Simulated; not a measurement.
**Relaxing CaB2C2**

Computed with an electronic-structure code, DFT PBE, scalar-relativistic, plane waves, PAW. Cutoff 420 eV, Γ-centred k mesh, Gaussian smearing, no spin polarisation in the final step.

This is the end of a relaxation of cell and atoms.

```yaml
crystal:
  lattice:
    - [-2.68125, 2.68125, 3.71331]
    - [2.68125, -2.68125, 3.71331]
    - [2.68125, 2.68125, -3.71331]
  atoms:
    - { symbol: Ca, position: [0.75000, 0.75000, 0.00000] }
    - { symbol: Ca, position: [0.25000, 0.25000, 0.00000] }
    - { symbol: B, position: [0.36114, 0.86114, 0.22228] }
    - { symbol: B, position: [0.86114, 0.63886, 0.50000] }
    - { symbol: B, position: [0.13886, 0.36114, 0.50000] }
    - { symbol: B, position: [0.63886, 0.13886, 0.77772] }
    - { symbol: C, position: [0.65935, 0.84065, 0.50000] }
    - { symbol: C, position: [0.15935, 0.65935, 0.81870] }
    - { symbol: C, position: [0.34065, 0.15935, 0.50000] }
    - { symbol: C, position: [0.84065, 0.34065, 0.18130] }
```

The zero of energy is the elements' standard structures at the same level; no fitted shifts are applied.

(1) What space group does it have?

(2) How far does it lie from the elements in energy?

(3) Is it a metal?

Results:

(1) I4/mcm (No. 140). Conventional cell: a = 5.362 Å, c = 7.427 Å. Ca is coordinated by 8 C at 2.74 Å and 8 B at 2.78 Å; B has 3 C at 1.53–1.60 Å; C has 3 B at 1.53–1.60 Å.

(2) -0.335 eV/atom.

(3) No, the gap on the 10×10×10 mesh is 0.48 eV.

The final run used a 10×10×10 mesh on its 10-atom cell and 0.02 eV smearing.

Cost: 2 runs of about 2.1 core-minutes in all, on Arm Neoverse V1 (shared hosts).